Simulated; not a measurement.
# From a trial cell to the properties of LaRu3Si2

Computed with an electronic-structure code (plane waves, PAW, 500 eV cutoff): r²SCAN, scalar-relativistic, no spin polarisation, 6×6×4 k-mesh, Gaussian smearing of 0.05 eV; PAW files: the program's generated set soft_2.

The chain of runs began from a cell as deposited in COD, expanded in volume. The relaxation changed the space group from P63/m to P6/mmm (read at 0.02 Å), so the results may not describe the measured structure.

The first cell:

```
La Si Ru
1.0
     5.69486    0.00000    0.00000
    -2.84743    4.93189    0.00000
     0.00000    0.00000    7.14365
La Si Ru
2 4 6
Direct
  0.00000 0.00000 0.00000
  0.00000 0.00000 0.50000
  0.33333 0.66667 0.00000
  0.66667 0.33333 0.50000
  0.66667 0.33333 0.00000
  0.33333 0.66667 0.50000
  0.48000 0.99000 0.25000
  0.49000 0.48000 0.75000
  0.01000 0.49000 0.25000
  0.52000 0.01000 0.75000
  0.51000 0.52000 0.25000
  0.99000 0.51000 0.75000
```

The steps in volume:

| run | level | k-mesh | kind | V (Å³/atom) | P (GPa) | E − E(final) (meV/atom) | gap on the mesh (eV) |
| --- | --- | --- | --- | --- | --- | --- | --- |
| 1 | PBE, 420 eV | 4×4×4 | cell and atoms relaxed | 16.83 | 0.0 | – | metal |
| 2 | r²SCAN | 6×6×4 | shape and atoms relaxed, volume fixed | 16.83 | -1.6 | 0.8 | metal |
| 3 | r²SCAN | 6×6×4 | shape and atoms relaxed, volume fixed | 16.65 | 0.3 | 0.0 | metal |
| 4 | r²SCAN | 6×6×4 | shape and atoms relaxed, volume fixed | 16.68 | 0.0 | 0.0 | metal |

The final structure (symmetry read at 0.01 Å). The structure is hexagonal, space group P6/mmm (No. 191). Conventional cell: a = 5.945 Å, b = 5.945 Å, c = 3.270 Å, α = 90.00°, β = 90.00°, γ = 120.00°. La (site symmetry 6/mmm) is surrounded by 2 La at 3.27 Å and 12 Ru at 3.39 Å and 6 Si at 3.43 Å. Si (site symmetry -6m2) is surrounded by 6 Ru at 2.37 Å. Around Ru (site symmetry mmm) lie 4 Si at 2.37 Å. (Neighbours are counted to 15 % beyond the shortest distance.)

| atom | site | symmetry | x | y | z |
| --- | --- | --- | --- | --- | --- |
| La | 1a | 6/mmm | 0.0000 | 0.0000 | 0.0000 |
| Si | 2c | -6m2 | 0.3333 | 0.6667 | 0.0000 |
| Ru | 3g | mmm | 0.5000 | 0.0000 | 0.5000 |

At the final geometry the gap, band path included, is zero (metallic). The equation of state gives B0 = 181 GPa and B0′ = 4.4. Against the elements' standard states, run alike and uncorrected, the formation energy is -0.69 eV/atom. The runs in the table took roughly 12 core-minutes.

These numbers lack spin–orbit coupling.
